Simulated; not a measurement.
Clean, relaxed (010) slab of ZrSi (Cmcm (No. 63)), 8 planes, outer planes Zr (top) and Zr (bottom):

```yaml
crystal:
  lattice:
    - [7.46154, 0.00000, 0.00000]
    - [0.00000, 7.44505, 0.00000]
    - [0.00000, 0.00000, 23.80206]
  atoms:
    - { symbol: Zr, position: [0.37500, 0.50000, 0.33611] }
    - { symbol: Zr, position: [0.37500, 0.00000, 0.33611] }
    - { symbol: Zr, position: [0.87500, 0.50000, 0.33611] }
    - { symbol: Zr, position: [0.87500, 0.00000, 0.33611] }
    - { symbol: Si, position: [0.12500, 0.25000, 0.36396] }
    - { symbol: Si, position: [0.12500, 0.75000, 0.36396] }
    - { symbol: Si, position: [0.62500, 0.25000, 0.36396] }
    - { symbol: Si, position: [0.62500, 0.75000, 0.36396] }
    - { symbol: Si, position: [0.37500, 0.75000, 0.42889] }
    - { symbol: Si, position: [0.37500, 0.25000, 0.42889] }
    - { symbol: Si, position: [0.87500, 0.75000, 0.42889] }
    - { symbol: Si, position: [0.87500, 0.25000, 0.42889] }
    - { symbol: Zr, position: [0.12500, 0.50000, 0.45675] }
    - { symbol: Zr, position: [0.12500, 0.00000, 0.45675] }
    - { symbol: Zr, position: [0.62500, 0.50000, 0.45675] }
    - { symbol: Zr, position: [0.62500, 0.00000, 0.45675] }
    - { symbol: Zr, position: [0.37500, 0.75000, 0.54521] }
    - { symbol: Zr, position: [0.37500, 0.25000, 0.54521] }
    - { symbol: Zr, position: [0.87500, 0.75000, 0.54521] }
    - { symbol: Zr, position: [0.87500, 0.25000, 0.54521] }
    - { symbol: Si, position: [0.12500, 0.50000, 0.57183] }
    - { symbol: Si, position: [0.12500, 0.00000, 0.57183] }
    - { symbol: Si, position: [0.62500, 0.50000, 0.57183] }
    - { symbol: Si, position: [0.62500, 0.00000, 0.57183] }
    - { symbol: Si, position: [0.37500, 0.00000, 0.64483] }
    - { symbol: Si, position: [0.37500, 0.50000, 0.64483] }
    - { symbol: Si, position: [0.87500, 0.00000, 0.64483] }
    - { symbol: Si, position: [0.87500, 0.50000, 0.64483] }
    - { symbol: Zr, position: [0.12500, 0.75000, 0.65831] }
    - { symbol: Zr, position: [0.12500, 0.25000, 0.65831] }
    - { symbol: Zr, position: [0.62500, 0.75000, 0.65831] }
    - { symbol: Zr, position: [0.62500, 0.25000, 0.65831] }
```

Theory: DFT PBE+D3(BJ), scalar-relativistic, plane waves, PAW. Settings: cutoff 420 eV, Γ-centred mesh 3×3×1 on the computed 32-atom cell, Gaussian smearing of 0.10 eV; no spin polarisation. The cell repeats along c with a dipole correction in the vacuum.

Molecules are relaxed on the top face of this slab, one a cell, from one to three starts each, in surface cells of the areas given, and the lowest end is kept. E_ads counts from the clean slab and the free molecule (negative is bound; no zero-point or thermal terms).

Problem. Here are Al(CH3)2H, AsH3, H2O. From some start, which split or rearrange on this face, which add to it whole by a covalent bond, and which only rest on it?

Solution. They end as follows:

```
 molecule E_ads (eV) end shortest contact (Å) cell (Å²)
Al(CH3)2H       -3.18                 whole H–Zr 2.05         56
     AsH3       -2.64  splits into AsH2 + H             H–Zr 2.06         56
      H2O       -0.90                 whole O–Zr 2.37         56
```

AsH3 split or rearrange; Al(CH3)2H, H2O stay whole but form a covalent bond with the face (a contact under 1.2 times the sum of covalent radii counts as a bond). None of these ends needed a barrier to be crossed; a whole end doesn't rule out a reaction over one.

Wall-clock times, where recorded: PBE+D3(BJ) single point (9 runs, 3 to 42 atoms), 2.4 to 32 s each on 4 threads; PBE+D3(BJ) cell relaxation (4 atoms), 51 s on 4 threads; PBE+D3(BJ) relaxation (9 runs, 3 to 42 atoms), 33 s to 19 min each on 1 to 4 threads. They ran on various AMD EPYC, Arm Neoverse and Intel Xeon processors (where recorded). Launch command of the longest: `dft run input.yaml --threads 4 --pin off --max-ram 10240MiB --backend cpu --events-out ev --progress --plain --runs-dir out`. This isn't a like-for-like benchmark. Some hosts were shared, so the times are rough. The program was a development build.
